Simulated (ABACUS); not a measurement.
Crystal: InTe.

```
Te In
1.0
     0.00000    3.08000    3.08000
     3.08000    0.00000    3.08000
     3.08000    3.08000    0.00000
Te In
1 1
Cartesian
  3.0800 3.0800 3.0800
  0.0000 0.0000 0.0000
```

| Property | Result |
| --- | --- |
| Program | ABACUS 3.10.1 |
| Task | single point |
| Functional | PBE |
| Potentials or basis | PseudoDojo NC SR 0.4.1 PBE standard |
| Cutoff | 1129 eV |
| Density cutoff | 4517 eV |
| Basis | plane waves |
| k mesh | 8 × 8 × 8 |
| Occupations | fermi-dirac, width 0.05 eV |
| Spin | no spin polarisation |

On this cell: pressure 3.0 GPa; largest force zero by symmetry; band gap on the k mesh none (metal or under the smearing width).

The same run follows on a disturbed copy (atoms moved at random, drawn with an rms of 0.05 Å):

```
Te In
1.0
     0.00000    3.08000    3.08000
     3.08000    0.00000    3.08000
     3.08000    3.08000    0.00000
Te In
1 1
Cartesian
  3.0747 3.0647 3.1047
  -0.0216 0.0164 -0.0363
```

Problem. What changes?

Solution. The energy (extrapolated to zero smearing) moves by +2.5 meV/atom; pressure 3.1 GPa; largest force 0.141 eV/Å; band gap on the k mesh none (metal or under the smearing width).

Forces in eV/Å, atoms in the order of the input:
```
Te  -0.032  0.062 -0.122
In   0.032 -0.062  0.122
```

Stress tensor (GPa, compression positive):
```
3.00 0.00 0.00
0.00 3.05 0.00
0.00 0.00 3.24
```

Time and hardware: of two timed runs behind this (PBE single point; inputs of 2 atoms), the shorter took 8.6 s of wall time and the longer 58 s, on 4 MPI ranks of Intel Xeon 6975P-C (Granite Rapids). Launch command: `OMP_NUM_THREADS=1 mpirun -np 4 abacus > log`. The hosts were shared with other jobs, which can slow a run.
